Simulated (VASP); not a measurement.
Crystal: ScPt.

```
Pt Sc
1.0
     3.27000    0.00000    0.00000
     0.00000    3.27000    0.00000
     0.00000    0.00000    3.27000
Pt Sc
1 1
Direct
  0.00000 0.00000 0.00000
  0.50000 0.50000 0.50000
```

- Program: VASP 6.6.1
- Task: single point
- Functional: PBE
- Potentials or basis: VASP PAW PBE potentials, release 64 (Pt, Sc_sv)
- Cutoff: 520 eV
- k mesh: 8 × 8 × 8
- Occupations: fermi-dirac, width 0.05 eV
- Spin: no spin polarisation

On this cell: pressure 4.5 GPa; largest force zero by symmetry; band gap on the k mesh none (metal or under the smearing width).

The same run follows on a disturbed copy (atoms moved at random, drawn with an rms of 0.05 Å):

```
Pt Sc
1.0
     3.27000    0.00000    0.00000
     0.00000    3.27000    0.00000
     0.00000    0.00000    3.27000
Pt Sc
1 1
Direct
  0.99747 0.00068 0.00738
  0.48964 0.48559 0.51863
```

What changes?

The energy (extrapolated to zero smearing) moves by +4.4 meV/atom; pressure 4.7 GPa; largest force 0.268 eV/Å; band gap on the k mesh none (metal or under the smearing width).

Forces in eV/Å, atoms in the order of the input:
```
Pt  -0.103 -0.198  0.148
Sc   0.103  0.198 -0.148
```

Stress tensor (GPa, compression positive):
```
 4.71  0.07 -0.06
 0.07  4.68 -0.11
-0.06 -0.11  4.70
```

Run times: of two timed runs behind this (PBE single point; inputs of 2 atoms), the shorter took 18 s of wall time and the longer 69 s, on one MPI rank of Intel Xeon Platinum 8559C (Emerald Rapids). Launch command: `mpirun -np 1 vasp_std > vasp.out`. The hosts were shared, so the times are rough.
